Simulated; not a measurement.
Ti: the effect of target pressure

Ti:

```
CELL_PARAMETERS angstrom
4.56737 0.00000 0.00000
-2.28369 3.95546 0.00000
0.00000 0.00000 2.82624
ATOMIC_POSITIONS crystal
Ti 0.66667 0.33333 0.50000
Ti 0.33333 0.66667 0.50000
Ti 0.00000 0.00000 0.00000
```

This isn't the form of Ti at room conditions, which is hcp.

Alike in all runs:

```yaml
Program: an electronic-structure code
Task: relaxation of cell and atoms
Functional: PBEsol
Potentials_or_basis: all-electron LAPW, scalar-relativistic
Basis_error_allowed: 0.002 eV/atom
k_mesh: 7 × 7 × 9
Occupations: fermi-dirac, width 0.05 eV
Spin: no spin polarisation
```

Each run relaxes the cell or the atoms first.

```csv
target pressure,relaxed volume (Å³/atom)
0 GPa,?
5 GPa,15.84
10 GPa,15.30
20 GPa,14.43
30 GPa,13.72
```

What does the run with target pressure 0 GPa give?

Relaxed volume 16.47 Å³/atom.

Worked out: In Murnaghan's law V^(-B') rises as a straight line in P. The other rows fit best with B' = 3.1, V0 = 16.46 Å³/atom and B0 = 123 GPa, which gives 16.46 Å³/atom at 0 GPa, against the run's 16.47.

Caveats: the volume moved by over 15 % (some runs).

Cost: 5 timed runs behind this (PBEsol cell relaxation; inputs of 3 atoms) took 46 to 61 s of wall time each (median 54 s), on 2 threads of Intel Xeon at 2.5 GHz (Skylake/Cascade Lake). The hosts were shared with other jobs. The program was a development build.
